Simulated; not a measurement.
# Cs (Fm-3m): reference runs

Aim: a first look at Cs with PBEsol, on the cell as given and on a disturbed one.

All numbers are computed with an electronic-structure code; they aren't measurements. Logs are shortened: lines on timing, memory, paths and dates and some standing lists are left out, and cuts for length are marked.

## Step 1: The structure

It takes space group Fm-3m (No. 225, cubic). The conventional cell has a = 7.897 Å, b = 7.897 Å, c = 7.897 Å, α = 90.00°, β = 90.00°, γ = 90.00°.

This isn't the form of Cs at room conditions, which is bcc.

## Step 2: Single point, PBEsol

Input file input.yaml:

```yaml
crystal:
  lattice:
    - [0.0, 3.94833574, 3.94833574]
    - [3.94833574, 0.0, 3.94833574]
    - [3.94833574, 3.94833574, 0.0]
  atoms:
    - { symbol: Cs, position: [0.0, 0.0, 0.0] }
kpoints:
  mp_grid: { grid: [6, 6, 6] }
scf:
  occupations: { method: fermi_dirac, width: 0.05 }
hamiltonian:
  xc: pbesol
  pseudopotentials: { kind: all_electron, lapw: { basis_error: 0.001 } }
output:
  forces: true
  stress: true
  eigenvalues: true
  populations: true
```

Potentials or basis: all-electron LAPW, scalar-relativistic.

The run is started by

```bash
dft run input.yaml --threads 1 --pin off --max-ram 3072MiB --backend cpu --events-out ev --progress --plain --runs-dir out
```

Standard output:

```text
Warning: RAYON_NUM_THREADS=1 ignored (pool sized by the plan → 1); use --threads N
Cs: projections on atomic orbitals take those of the free atom 1s2 2s2 2p6 3s2 3p6 3d10 4s2 4p6 4d10 5s2 5p6 6s1, of charge +0.00 (hamiltonian.pseudopotentials.projection_atoms)
LAPW: plane waves up to 3.184 Å⁻¹, error target 1.0e-3 eV per atom; small_component_spin mean_spin; Cs in spheres of 2.792 Å, 19 of its electrons in bands, Dirac shells [] (how accurate: hamiltonian.pseudopotentials.lapw.basis_error, Limitations)
Engine: dft, x86_64-unknown-linux-gnu
Pseudopotentials: kind: all_electron
Pseudopotential: Cs, LAPW, valence charge 19, lapw/all_electron/scalar/gaussian/Cs, Koelling and Harmon's equation, gaussian nucleus
Functional definition: PBEsol
  exchange = pbesol_x
  correlation = pbesol_c
Crystal: 1 atoms, lattice volume = 123.104 Å³
Basis set: ecut = 38.63489587292155 eV, 65 PW (Γ), exchange–correlation at level 2
Bands: 14, of which v1, the nominal top of the filled ones, is band 10 counted from 1 (9 counted from 0)
Symmetry: 48 space group operations
Space group: Fm-3m (ITA 225), of the structure as read, at distance tolerance 5.0e-5 Å
k-points: 16 of 216
Non-local potential: Cs, projectors of the file, none
Initial density: superposition of atomic densities (chi_scale 0.1, normalization cell)
Initial wavefunctions: plane waves of lowest kinetic energy (no species holds an atomic orbital)
Functional: x = pbesol(κ = 0.804, μ = 0.12345679012345678), c = pbesol(β = 0.046)
iter 1 solved again at ethr=8.60e-6 eV; its pass at ethr=1.00e-1 eV (dr2=1.63e-3 eV) is discarded
SCF iter   1: F=—  HF=-211800.594365 eV  |F-HF|=—  |Δ(HF+E_count)|=         —  Δρ=6.89e-4  dr2=1.64e-3  ethr=8.60e-6  ⟨swp⟩=4.6  Hψ=1588  notcnv=0
preconditioner: auto → LDOS  [metal: Δε(μ)=0.054 eV  Ē_g=2.578 eV  σ=0.050 eV  W_gap=0.26  n_scr=14 (ndim 8)  ℏωp=3.3 eV  f_vac=0.078  D(μ)=1.71/eV (n_scr^D=8)  β→1.0]
SCF iter   2: F=—  HF=-211800.594996 eV  |F-HF|=—  |Δ(HF+E_count)|=   6.31e-4  Δρ=2.18e-4  dr2=1.64e-4  ethr=8.60e-6  ⟨swp⟩=2.0  Hψ=733  notcnv=0
SCF iter   3: F=—  HF=-211800.594780 eV  |F-HF|=—  |Δ(HF+E_count)|=   2.15e-4  Δρ=1.34e-4  dr2=6.72e-5  ethr=8.61e-7  ⟨swp⟩=2.8  Hψ=746  notcnv=0
SCF iter   4: F=—  HF=-211800.594695 eV  |F-HF|=—  |Δ(HF+E_count)|=   8.50e-5  Δρ=6.71e-5  dr2=1.82e-5  ethr=3.53e-7  ⟨swp⟩=2.0  Hψ=733  notcnv=0
SCF iter   5: F=—  HF=-211800.594680 eV  |F-HF|=—  |Δ(HF+E_count)|=   1.56e-5  Δρ=2.59e-5  dr2=2.87e-6  ethr=9.60e-8  ⟨swp⟩=2.0  Hψ=733  notcnv=0
iter 6 solved again at ethr=5.41e-10 eV; its pass at ethr=1.51e-8 eV (dr2=1.03e-7 eV) is discarded
SCF iter   6: F=—  HF=-211800.594679 eV  |F-HF|=—  |Δ(HF+E_count)|=   5.65e-7  Δρ=5.15e-6  dr2=1.04e-7  ethr=5.41e-10  ⟨swp⟩=2.1  Hψ=1185  notcnv=0
SCF iter   7: F=-211800.594679 eV  HF=-211800.594679 eV  |F-HF|=1.02e-9  |Δ(HF+E_count)|=   1.03e-8  Δρ=8.08e-7  dr2=1.76e-9  ethr=5.41e-10  ⟨swp⟩=2.8  Hψ=745  notcnv=0
SCF 1 converged in 7 iterations: F = -211800.594679 eV  dr2 = 1.76e-9
SCF converged after 7 iterations
Free energy (F): -211800.594679 eV
Harris-Foulkes:  -211800.594679 eV  (|F-HF|=1.02e-9)
Internal energy: -211800.580725 eV  (E = F + TS)
E sigma→0 (E₀):  -211800.587702 eV
Entropy (-TS):   -0.013954 eV (-13.954 meV/atom)
Fermi energy:    2.862473 eV
--- Per-component energies (eV) ---
  E_band       = -770.074933
  E_kinetic    = 225142.861524
  E_xc         = -5153.638334
  E_electrostatic = -431789.803915  (all electrons and nuclei)
  E_smearing   = -0.013954  (= −TS)
  E_closure    = 0.000000  (closes the sum)
  E_atoms      = -211799.681547  (free atoms, spherical and without spin; not in F)
  Σ components = -211800.594679   (vs F -211800.594679, Δ=0.00e0)
  Basis errors (estimates in eV, not in F): energy 2.3e-4 per atom: plane waves 2.3e-4 (1.2e-4 summed), levels above the bands 4.1e-30, relativity 2.0e-9, radial functions 3.8e-6, core shells 3.9e-10; eigenvalues (radial functions only) 1.9e-6; not estimated: angular momenta, meshes, grids; target (lapw.basis_error) 1.0e-3; muffin-tin radii Cs 2.792 Å
--- Forces (eV/Å), atoms counted from 1 ---
  atom   1  Cs    -0.00000000     0.00000000     0.00000000
  max |Σ_I F_I| component: 3.70e-32 eV/Å
--- Stress (GPa, compression-positive) ---
       -0.183527       0.000000       0.000000
        0.000000      -0.183527      -0.000000
        0.000000      -0.000000      -0.183527
  P = ⅓ Tr σ = -0.1835 GPa (-1.835 kbar)
--- Band table (eV; the first three rows and the last of 16) ---
  k-point 0: bands = ["-68.3778", "-68.3778", "-68.3778", "-68.3778", "-68.3778", "-21.0011", "-7.7274", "-7.7274", "-7.7274", "1.2745", "5.3069", "5.3069", "5.3069", "6.3364"]
  k-point 1: bands = ["-68.3778", "-68.3778", "-68.3778", "-68.3778", "-68.3778", "-21.0000", "-7.7549", "-7.7311", "-7.7311", "1.5408", "4.8529", "5.3984", "5.3984", "6.1766"]
  k-point 2: bands = ["-68.3778", "-68.3778", "-68.3778", "-68.3778", "-68.3778", "-20.9979", "-7.8086", "-7.7386", "-7.7386", "2.2396", "4.1371", "5.2915", "5.2915", "6.5203"]
  k-point 15: bands = ["-68.3778", "-68.3778", "-68.3778", "-68.3778", "-68.3778", "-20.9954", "-7.8133", "-7.7824", "-7.7676", "3.5117", "4.0114", "4.1317", "5.1881", "6.9203"]
--- Löwdin populations: 1 site ---
  site symbol       q [e]
     0     Cs     54.9590
  spilling = 0.000745 (of n_electrons = 55.000000)
```

It took 1.2 s on 1 thread of Intel Xeon Platinum 8488C (Sapphire Rapids), shared host; peak memory 0.25 GiB.

What came out:

* Free energy: -211800.5947 eV
* Pressure: -0.2 GPa
* Band gap on the k mesh: none (metal or under the smearing width)

The run has no spin-orbit coupling, so splittings on Cs are missing.

## Step 3: Single point, PBEsol (cell strained at random at fixed volume)

Input file input.yaml:

```yaml
crystal:
  lattice:
    - [-0.08302, 3.909157, 3.948326]
    - [3.89277, -0.061256, 3.926562]
    - [3.90271, 3.897334, -0.071197]
  atoms:
    - { symbol: Cs, position: [0.003758, 0.0101, -0.004067] }
kpoints:
  mp_grid: { grid: [6, 6, 6] }
scf:
  occupations: { method: fermi_dirac, width: 0.05 }
hamiltonian:
  xc: pbesol
  pseudopotentials: { kind: all_electron, lapw: { basis_error: 0.001 } }
output:
  forces: true
  stress: true
  eigenvalues: true
  populations: true
```

Potentials or basis: all-electron LAPW, scalar-relativistic.

The run is started by

```bash
dft run input.yaml --threads 1 --pin off --max-ram 3072MiB --backend cpu --events-out ev --progress --plain --runs-dir out
```

It took 4.2 s on 1 thread of Intel Xeon Platinum 8488C (Sapphire Rapids), shared host; peak memory 0.27 GiB.

It converged, with:

| Item | Value |
| --- | --- |
| Free energy | -211800.5944 eV |
| Pressure | -0.2 GPa |
| Band gap on the k mesh | none (metal or under the smearing width) |

Levels at points of the mesh, in eV from the Fermi level:
| k point | band 8 | band 9 | band 10 | band 11 | band 12 | band 13 |
| --- | --- | --- | --- | --- | --- | --- |
| (0.00, 0.00, 0.00) | -10.59 | -10.59 | -1.59 | 2.37 | 2.41 | 2.55 |
| (0.00, 0.00, -0.50) | -10.61 | -10.60 | 0.00 | 0.71 | 2.27 | 2.38 |
| (0.00, -0.50, 0.00) | -10.61 | -10.60 | 0.00 | 0.72 | 2.23 | 2.41 |
| (0.00, -0.50, -0.50) | -10.63 | -10.63 | 0.35 | 1.10 | 1.36 | 3.74 |
| (-0.50, 0.00, 0.00) | -10.61 | -10.60 | -0.02 | 0.69 | 2.26 | 2.41 |
| (-0.50, 0.00, -0.50) | -10.64 | -10.63 | 0.35 | 1.10 | 1.37 | 3.68 |
| (-0.50, -0.50, 0.00) | -10.63 | -10.63 | 0.33 | 1.12 | 1.32 | 3.75 |
| (-0.50, -0.50, -0.50) | -10.61 | -10.61 | 0.06 | 0.80 | 2.24 | 2.29 |
